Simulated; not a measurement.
A relaxed cell of SnF4 is given with its symmetry left out. The cell was found from a structure generator's guess, not taken from experiment.

These are results of DFT PBE, scalar-relativistic, plane waves, PAW, not measurements. Cutoff 420 eV, Γ-centred mesh, Gaussian smearing, no spin polarisation.

```xyz
5
Lattice="3.7267 0.0000 0.0000 -1.8634 3.2274 0.0000 0.0000 0.0000 5.8593" Properties=species:S:1:pos:R:3 pbc="T T T"
Sn    0.0000    2.1516    4.6941
F     0.0000    2.1516    0.7590
F     1.8634    1.0758    4.3304
F     0.0000    0.0000    3.1520
F     0.0000    0.0000    5.4677
```

The zero of energy is the elements' standard structures at the same level (F₂ as a molecule); no fitted shifts are applied. The references include grey tin.

(1) Find its symmetry and describe it.

(2) What is its formation energy per atom?

(3) Is it a metal?

Answers

(1) P3m1 (No. 156). Conventional cell: a = 3.727 Å, c = 5.859 Å. Sn is surrounded by 1 F at 1.92 Å, 6 F at 2.18–2.29 Å and 3 F at 2.65 Å; F on its first site is surrounded by 1 Sn at 1.92 Å and 3 F at 2.44 Å; F on its second site has 3 Sn at 2.18 Å and 6 F at 2.43–2.45 Å; F on its third site is surrounded by 4 F at 2.32–2.45 Å and 3 Sn at 2.65 Å; 1 more site not described.

(2) −1.772 eV/atom.

(3) No, the gap on the 12×12×6 mesh is 0.44 eV.

The last run used a 12×12×6 mesh (in the run's order of axes) for its 5-atom cell and Gaussian smearing of 0.02 eV. Weakly bound directions are ill-defined at this level, which has no dispersion term. Kohn–Sham gaps at this level usually fall short of measured ones. Symmetry constrained the relaxation, so the result can be a saddle point. Another cell of SnF4 relaxed alike, in I4/mmm (a cell as deposited in COD), lies 0.58 eV/atom lower, so this cell isn't the stable form at this level.

Wall time of the runs with 5 atoms in the input, where recorded: PBE single point, 4.5 s; PBE cell relaxation (4 runs), 41 s to 11 min each. They ran on one thread of Arm Neoverse V2. Launch command: `dft run input.yaml --threads 1 --pin off --max-ram 2560MiB --backend cpu --events-out ev --progress --plain --runs-dir out`. This isn't a like-for-like benchmark. The hosts were shared, so the times are rough. The program was a development build.
